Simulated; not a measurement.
**TePt: the effect of Hubbard term**

The system is TePt.

```
Pt Te
1.0
     1.98157    1.14406    6.66103
    -1.98157    1.14406    6.66103
     0.00000   -2.28812    6.66103
Pt Te
2 2
Cartesian
  0.0000 0.0000 2.5911
  0.0000 0.0000 17.3920
  0.0000 0.0000 8.0332
  0.0000 0.0000 11.9499
```

Alike in all runs:

```yaml
Program: an electronic-structure code
Task: density of states
Functional: PBEsol
Potentials_or_basis: all-electron LAPW, scalar-relativistic
Cutoff: 288 eV (chosen from the basis error)
Basis_error_allowed: 0.002 eV/atom
k_mesh: 8 × 8 × 8
Occupations: fermi-dirac, width 0.05 eV
Spin: no spin polarisation
```

| Hubbard term | pressure (GPa) | largest force (eV/Å) |
| --- | --- | --- |
| none | ? | ? |
| Pt d U = 2 eV | -0.4 | 0.18 |
| Pt d U = 4 eV | -0.3 | 0.15 |
| Pt d U = 6 eV | -0.1 | 0.17 |
| Pt d U = 8 eV | 0.3 | 0.22 |

Question: What does the run with Hubbard term none give?

Answer: Pressure -0.3 GPa; largest force 0.19 eV/Å.

Worked out: A parabola through the other rows of the pressure, of slope -0.0725 GPa per eV there, extrapolates to -0.3 GPa, against the run's -0.3. A parabola through the other rows of the largest force, of slope -0.043 eV/Å per eV there, extrapolates to 0.24 eV/Å, against the run's 0.19.

Caveats: the density of states is complete only up to the lowest level of the last band computed; U is the effective U less J, on atomic orbitals that reach past the spheres (some runs); U without spin polarisation on a metal has little footing (some runs); the U is typed as a test and isn't derived for this compound (some runs).

Run times: 5 timed runs behind this (inputs of 4 atoms) took 27 to 34 s of wall time each (median 32 s), on 2 threads of Intel Xeon 6975P-C (Granite Rapids). Launch command: `dft run input.yaml --threads 2 --pin off --max-ram 8192MiB --backend cpu --events-out ev --progress --plain --runs-dir out`. The hosts were shared with other jobs. The program was a development build.
